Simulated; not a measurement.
Runs of the program on ZrC. Symmetry: Fm-3m, No. 225, cubic system. Conventional cell: a = 4.730 Å, b = 4.730 Å, c = 4.730 Å, α = 90.00°, β = 90.00°, γ = 90.00°. Around Zr (site symmetry m-3m) lie 6 C at 2.37 Å. C (site symmetry m-3m) has 6 Zr at 2.37 Å as nearest neighbours.

```tsv
task	level	potentials or basis	k mesh	cutoff (eV)	basis error allowed	gap on the mesh (eV)	pressure (GPa)	V0 of scaled cells (Å³/atom)	B0 (GPa)
equation of state	LDA	all-electron LAPW, scalar-relativistic	10 × 10 × 10	-	0.001 eV/atom	-	-	12.50	247
equation of state	r2SCAN	all-electron LAPW, scalar-relativistic	10 × 10 × 10	-	0.001 eV/atom	-	-	(a)	229
single point	HSE06	all-electron PAW datasets made for the crystal	8 × 8 × 8	310	-	none	-5.7	-	-
single point	PBEsol	all-electron PAW datasets made for the crystal	8 × 8 × 8	280	-	none	-8.5	-	-
equation of state	PBEsol	all-electron LAPW, scalar-relativistic	10 × 10 × 10	-	0.001 eV/atom	-	-	(b)	236
```

Alike in all rows: no spin polarisation; cell as given; smearing fermi-dirac 0.05 eV.

Q: Fill in the values left out.

A: (a) 13.08; (b) 12.73.

Caveats: the k mesh is thin for a metal, which can move the energy by tens of meV per atom (some runs).

A k mesh can miss the band edges, and the runs leave out spin-orbit coupling on Zr.

A gap of «none» marks a metal or a gap under the smearing width.

Cost: 5 timed runs behind this (inputs of 2 atoms) took 1.4 s to 2.1 min of wall time each (median 94 s), on 1 to 2 threads of AMD EPYC 7R43 (Zen 3) or Intel Xeon Platinum 8488C (Sapphire Rapids). For example: PBEsol single point, 1.4 s on 2 threads; HSE06 single point, 2.1 min on 2 threads. The times give a sense of scale, and aren't a controlled comparison. The hosts were shared, so the times are rough. The program was a development build.
